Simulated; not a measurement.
Cu3Pd under changes of volume

One of the cells (12.561 Å³/atom); the others are scaled copies at fixed shape and fractional positions:

```
CELL_PARAMETERS angstrom
3.69000 0.00000 0.00000
0.00000 3.69000 0.00000
0.00000 0.00000 3.69000
ATOMIC_POSITIONS crystal
Pd 0.00000 0.00000 0.00000
Cu 0.50000 0.50000 0.00000
Cu 0.50000 0.00000 0.50000
Cu 0.00000 0.50000 0.50000
```

| Property | Result |
| --- | --- |
| Program | unnamed code |
| Functional | PBEsol |
| Potentials or basis | all-electron LAPW, scalar-relativistic |
| Cutoff | 291 eV (chosen from the basis error) |
| Basis error allowed | 0.001 eV/atom |
| k mesh | 7 × 7 × 7 |
| Occupations | fermi-dirac, width 0.05 eV |
| Spin | no spin polarisation |

```csv
volume (Å³/atom),energy over the lowest point (meV/atom),pressure (GPa)
11.807,?,?
12.058,0.62,2.3
12.310,0.00,-1.4
12.561,4.83,-4.7
12.812,14.47,-7.5
13.063,28.33,-10.1
13.315,45.91,-12.3
```

Problem. What does the run at 11.807 Å³/atom give?

Solution. Energy over the lowest point 7.42 meV/atom; pressure 6.5 GPa.

Worked out: A Birch-Murnaghan fit of order 3 (a polynomial in V^(-2/3)) to the other rows has its minimum at 12.21 Å³/atom with B0 = V·E''(V) = 179 GPa and B' = 5.4. It gives 7.50 meV/atom at 11.807 Å³/atom, against the run's 7.42, and -dE/dV = 6.6 GPa, against 6.5.

Energies are extrapolated to zero smearing.

Time and hardware: 7 timed runs behind this (PBEsol single point; inputs of 4 atoms) needed 12 to 13 s of wall time each (median 12 s), on 2 threads of Arm Neoverse V2. Launch command: `dft run input.yaml --threads 2 --pin off --max-ram 8192MiB --backend cpu --events-out ev --progress --plain --runs-dir out`. The hosts were shared, and the program was a development build.
